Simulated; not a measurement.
**Barrier of one jump, O in BeTe**

Theory: DFT PBE, scalar-relativistic, plane waves, PAW. Settings: 420 eV cutoff, 2×2×2 k-mesh, Gaussian smearing of 0.02 eV, no spin polarisation.

Host crystal, relaxed:

```
Be Te
1.0
     0.00000    2.83146    2.83146
     2.83146    0.00000    2.83146
     2.83146    2.83146    0.00000
Be Te
1 1
Direct
  0.00000 0.00000 0.00000
  0.75000 0.75000 0.75000
```

In a supercell of 16 host sites, interstitial O hops to an equivalent place, moving 0.78 Å between the relaxed ends. Climbing-image nudged elastic band at fixed cell with images 0 (start) to 4 (end), the path measured over all atoms, converged to 0.05 eV/Å; the order of the saddle wasn't checked, and the small cell leaves errors of about a tenth of an eV.

Supercell rows in host cell vectors: 0 0 -2; 0 -2 0; -2 0 0. O was set at (0.250, 0.250, 0.250) of the host cell.

At the relaxed start O has 1 Be at 1.47 Å, 1 Be at 1.50 Å, 1 Te at 2.52 Å, 1 Te at 2.83 Å, 1 Te at 3.13 Å, 1 Te at 3.16 Å.

Spin-orbit coupling is left out, which matters for the bands and energies of heavy elements.

Question: How high is the barrier, and where does the atom pass?

Answer: 0.87 eV at image 2, where O has 1 Be at 1.44 Å, 2 Te at 2.50 Å, 2 Te at 3.20 Å.

Cost: 1 run of about 14 core-minutes, on Arm Neoverse V2 (shared hosts).